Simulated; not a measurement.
**Will it converge? Mg**

We look at Mg: an experimental structure (space group P6_3/mmc), with 2 atoms per cell. Source: COD entry 9013054; the sample's temperature and pressure aren't taken into account, and it need not be the stable phase.

```yaml
crystal:
  lattice:
    - [3.20170, 0.00000, 0.00000]
    - [-1.60085, 2.77275, 0.00000]
    - [0.00000, 0.00000, 5.19860]
  atoms:
    - { symbol: Mg, position: [0.33333, 0.66667, 0.25000] }
    - { symbol: Mg, position: [0.66667, 0.33333, 0.75000] }
```

Numbers behind element symbols give the atom's place in this list.

These are results of DFT, PBEsol, PAW, plane waves, scalar-relativistic, not measurements.

| Setting | Value |
| --- | --- |
| Plane-wave cutoff | 420 eV |
| k-point mesh | 9×9×5 (Γ-centred) |
| Occupations | Fermi–Dirac smearing, 0.05 eV |
| Spin | off |

The starting density is a sum of atomic densities corrected by a trained network, so it is already close to self-consistency.

Default run: converged in 6 iterations, with no gap on the k-mesh. The search for lower states is off, and runs that name a mixer don't switch to direct minimisation.

Q: Change to k-point mesh 5x5x3 (limit 100 iterations). Does it converge, and to what?

A: Converged in 6 iterations: free energy shifted by -34.8 meV/atom, pressure -0.8 GPa against -0.9.

Q: What happens with cold smearing, width 0.05 eV (limit 100 iterations)?

A: Converged in 5 iterations: free energy shifted by +1.7 meV/atom, zero-width estimate shifted by -0.1 meV/atom, pressure -1.0 GPa against -0.9.

Q: Change to one k-point (Gamma), no switch to direct minimisation (limit 100 iterations). Does it converge, and to what?

A: Converged in 7 iterations: free energy shifted by -3034 meV/atom, pressure -16.2 GPa against -0.9.

Q: What happens with cutoff 300 eV (limit 100 iterations)?

A: Converged in 6 iterations: free energy shifted by +20.0 meV/atom.

Q: Rank these settings by the iterations they needed, fewest first.
A. linear mixing, β 0.4, Kerker
B. direct minimisation
C. MSR1 mixing, preconditioner LDOS

A: B (4), C (6), A (16).

Cost: 8 timed runs behind this (inputs of 2 atoms) took 0.51 to 2.3 s of wall time each (median 1 s), on 2 threads of Intel Xeon Platinum 8259CL (Skylake/Cascade Lake). Launch command: `dft run input.yaml --threads 2 --pin off --max-ram 5120MiB --backend cpu --events-out ev --progress --plain --runs-dir out`. The hosts were shared with other jobs. The program was a development build.
